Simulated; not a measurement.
Pressure against volume: Sr

```
CELL_PARAMETERS angstrom
-2.40221 2.40221 2.40221
2.40221 -2.40221 2.40221
2.40221 2.40221 -2.40221
ATOMIC_POSITIONS crystal
Sr 0.00000 0.00000 0.00000
```

The cell is the one relaxed in the Materials Project (mp-95), not relaxed further here; entries there can be hypothetical.

All numbers are computed: DFT, r2SCAN, all-electron LAPW, scalar-relativistic; DFT, r2SCAN, PAW with the program's default frozen-core files, scalar-relativistic.

For LAPW: a Γ-centred 10×10×10 k mesh, Fermi–Dirac smearing of 0.05 eV, basis error target 0.5 meV/atom, no spin polarisation. PAW takes a cutoff of 500 eV at this cell (files made with PBE, cores remade for this functional). The runs share mesh, smearing and spin set-up. Plane-wave (PAW) pressures include the program's estimate of the Pulay term.

The cell above is scaled evenly, with fractional coordinates and shape held.

```json
{"V/V(cell)": "0.9500", "V (Å³/atom)": "52.677", "P, LAPW (GPa)": "0.67", "P, PAW (GPa)": "0.68"}
{"V/V(cell)": "0.9750", "V (Å³/atom)": "54.063", "P, LAPW (GPa)": "0.34", "P, PAW (GPa)": "0.35"}
{"V/V(cell)": "1.0000", "V (Å³/atom)": "55.449", "P, LAPW (GPa)": "0.06", "P, PAW (GPa)": "0.06"}
{"V/V(cell)": "1.0250", "V (Å³/atom)": "56.835", "P, LAPW (GPa)": "-0.19", "P, PAW (GPa)": "-0.19"}
{"V/V(cell)": "1.0500", "V (Å³/atom)": "58.222", "P, LAPW (GPa)": "?", "P, PAW (GPa)": "?"}
```

Problem. Fill in the row V/V(cell) = 1.0500.

Solution. P, LAPW (GPa) = -0.42, P, PAW (GPa) = -0.42.

Problem. What do Birch–Murnaghan fits to the pressures give?

Solution. LAPW: V0 = 55.75 Å³/atom, B0 = 11 GPa, B0′ = 4.1; PAW: V0 = 55.76 Å³/atom, B0 = 11 GPa, B0′ = 4.1.

PAW's V0 lies 0.02 % from the all-electron value and its B0 -0.1 %. Symmetry fixes shape and coordinates here, so this is the relaxed modulus.

Cost: 10 timed runs behind this took 3.8 to 13 s of wall time each (median 5.6 s), on one thread of Arm Neoverse V1. Launch command: `dft run input.yaml --threads 1 --pin off --max-ram 2048MiB --backend cpu --events-out ev --progress --plain --runs-dir out`. The hosts were shared, and the program was a development build.
